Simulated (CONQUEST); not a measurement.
The system is Nb2AsC.

```
Nb As C
1.0
     3.35724    0.00000    0.00000
     0.00000    5.81491    0.00000
     0.00000    0.00000   11.93196
Nb As C
8 4 4
Cartesian
  0.0000 3.8766 10.8024
  1.6786 0.9692 10.8024
  0.0000 1.9383 4.8364
  1.6786 4.8458 4.8364
  0.0000 1.9383 1.1296
  1.6786 4.8458 1.1296
  0.0000 3.8766 7.0955
  1.6786 0.9692 7.0955
  0.0000 3.8766 2.9830
  1.6786 0.9692 2.9830
  0.0000 1.9383 8.9490
  1.6786 4.8458 8.9490
  0.0000 0.0000 0.0000
  1.6786 2.9075 0.0000
  0.0000 0.0000 5.9660
  1.6786 2.9075 5.9660
```

The cell comes from a database or a generator and needn't be the stable form of this composition.

* Program: CONQUEST 1.3
* Task: single point
* Functional: PBEsol
* Potentials or basis: PseudoDojo NC PBEsol, DZP, grid cutoff 120 Ha
* k mesh: 8 × 5 × 3
* Occupations: fermi-dirac, width 0.05 eV
* Spin: no spin polarisation

On this cell: pressure -5.5 GPa; largest force 0.134 eV/Å; band gap on the k mesh none (metal or under the smearing width).

The same run follows on a disturbed copy (atoms moved at random, drawn with an rms of 0.05 Å):

```
Nb As C
1.0
     3.35724    0.00000    0.00000
     0.00000    5.81491    0.00000
     0.00000    0.00000   11.93196
Nb As C
8 4 4
Direct
  0.00522 0.66083 0.90594
  0.50522 0.16083 0.90594
  0.00265 0.33799 0.40480
  0.50265 0.83799 0.40480
  0.48539 0.82974 0.09325
  0.98539 0.32974 0.09325
  0.00913 0.66755 0.59652
  0.50913 0.16755 0.59652
  0.00334 0.67427 0.25200
  0.50334 0.17427 0.25200
  0.00552 0.33695 0.75446
  0.50552 0.83695 0.75446
  0.49845 0.50453 0.00374
  0.99845 0.00453 0.00374
  0.01184 0.99969 0.50056
  0.51184 0.49969 0.50056
```

**Question.** What changes?

**Answer.** The energy (extrapolated to zero smearing) moves by +12.4 meV/atom; pressure -5.1 GPa; largest force 0.979 eV/Å; band gap on the k mesh none (metal or under the smearing width).

Forces in eV/Å, atoms in the order of the input:
```
Nb  -0.264  0.712  0.373
Nb  -0.264  0.712  0.373
Nb   0.283 -0.229  0.507
Nb   0.283 -0.229  0.507
Nb   0.654  0.538  0.490
Nb   0.654  0.538  0.490
Nb  -0.048  0.043 -0.256
Nb  -0.048  0.043 -0.256
As  -0.214 -0.256 -0.255
As  -0.214 -0.256 -0.255
As   0.061 -0.322 -0.540
As   0.061 -0.322 -0.540
C   -0.144 -0.777 -0.453
C   -0.144 -0.777 -0.453
C   -0.299  0.303  0.146
C   -0.299  0.303  0.146
```

Stress tensor (GPa, compression positive):
```
-6.10 -0.01  0.33
-0.01 -5.61  0.35
 0.33  0.35 -3.63
```

The forces don't sum to zero, so they hold noise of the program's grid.

Caveats: the box holds several primitive cells, so bands are folded and the points are those of the box's own zone; the basis of atomic orbitals isn't converged, which shifts pressures, moduli and gaps.

Cost: of two timed runs behind this (PBEsol single point), the shorter took 6.8 min of wall time and the longer 19 min, on one thread of Intel Xeon Platinum 8488C (Sapphire Rapids). Launch command: `OMP_NUM_THREADS=1 Conquest`. The hosts were shared, so the times are rough.
